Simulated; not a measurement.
TlF (started from an entry of an open crystallographic database), relaxed with r2SCAN+rVV10, was run under altered settings. All numbers are computed, without spin polarisation but where a row says otherwise.

```xyz
4
Lattice="3.6419 0.0000 0.0000 0.0000 3.6419 0.0000 0.0000 0.0000 6.1244" Properties=species:S:1:pos:R:3 pbc="T T T"
Tl    1.8210    0.0000    1.5974
Tl    0.0000    1.8210    4.5270
F     1.8210    0.0000    5.3015
F     0.0000    1.8210    0.8229
```

The base run's other keys:
```yaml
kpoints:
  mp_grid: { grid: [4, 4, 2] }
hamiltonian:
  xc: hse06
scf:
  occupations: { method: fixed }
  n_extra_bands: 5
```

It takes 16 iterations with 1549 plane waves at 420 eV and 12 k points, and leaves a mean stress of +2.70 GPa. The gap over this mesh is 3.878 eV. It ran on 4 threads of Arm Neoverse V2, with other jobs on the host.

Outcomes, with energy and stress as changes against the base:

| setting | outcome | ΔF (meV/atom) | Δ mean stress (GPa) | gap on the mesh (eV) | iterations | wall time |
| --- | --- | --- | --- | --- | --- | --- |
| PBE hybrid, exx coeff 0.05, unscreened | converged | – | +0.9 | 3.330 | 11 | 7.4 s |
| PBE hybrid, exx coeff 0.05, omega 0.1 1/Å | converged | – | +0.9 | 3.257 | 11 | 7.5 s |
| PBE hybrid, exx coeff 1.5, omega 0.2078 1/Å | refused | – | – | – | – | 0.02 s |
| scf.occupations: fermi_dirac 0.001 | converged | 0.0 | 0.0 | 3.878 | 14 | 8.6 s |

A dash marks a value that wasn't obtained or can't be compared. Stress is positive in compression. The base took 8.5 s. The base's mesh is coarse for a hybrid, so its own values aren't converged.

- PBE hybrid, exx coeff 0.05, unscreened. That is 5 % exact exchange, at all ranges, against HSE06's 25 % screened at 0.208 1/Å. The mean stress moves by +0.9 GPa and the gap on the mesh by -0.547 eV (to 3.330). Totals of different functionals aren't comparable.
- PBE hybrid, exx coeff 0.05, omega 0.1 1/Å. That is 5 % exact exchange, screened with ω = 0.1 1/Å, against HSE06's 25 % screened at 0.208 1/Å. The mean stress moves by +0.9 GPa and the gap on the mesh by -0.621 eV (to 3.257). Totals of different functionals aren't comparable. The program warns that on this mesh the truncation of the exchange isn't bounded, so part of the change can be an error of the mesh.
- PBE hybrid, exx coeff 1.5, omega 0.2078 1/Å. The program doesn't start. Error: invalid value for `hamiltonian.xc.exx.coeff`: must be finite and in (0, 1]; got 1.5

Within 1 meV an atom, 0.1 GPa and 0.005 eV of the base stay: scf.occupations: fermi_dirac 0.001.

Spin-orbit coupling is left out; in compounds of Pb, Bi, Tl or Hg it can lower a gap by up to about 1 eV, split its edges or invert the bands.

The stress of a hybrid is loosely converged in these runs.

The meshes of the hybrids are coarse, so their gaps aren't converged to the digits shown.
